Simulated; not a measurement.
**AlPd: how the free axis answers a strain**

AlPd, Pm-3m, a = 3.043 Å. The structure is a Materials Project entry; whether it is the stable form wasn't checked. The program: PBEsol, PAW, 420 eV, Γ-centred 14×14×14 mesh on 2 atoms, Gaussian smearing 0.10 eV; no spin polarisation. Series: uniaxial strain along c, with a, b and atoms relaxed; x is the strain in per cent. y is the change of a in per cent of 3.043 Å.

| x (%) | y (%) |
| --- | --- |
| -4.5 | ? |
| -3.0 | 1.29 |
| -1.5 | 0.62 |
| 0.0 | 0.00 |
| 1.5 | -0.60 |
| 3.0 | -1.25 |
| 4.5 | -1.87 |

Question: Fit y = c1 x + c2 x² to the other rows, say what c1 measures, and predict the missing y.

Answer: Least squares on the rows shown. y = −0.4213 x + 0.001593 x². So −c1 = 0.421 is Poisson's ratio for this pair of axes. At x = -4.5 the fit asked for gives 1.93 %. The run gave 1.96 %, so the fit is 0.03 % too low, within twice the rms miss on the fitted rows (0.02 %).

Wall-clock times with 2 atoms in the input, where recorded: PBEsol single point, 1.6 s; PBEsol cell relaxation (6 runs), 14 to 16 s each. They ran on one thread (processor not recorded). This isn't a like-for-like benchmark. The program was a development build.
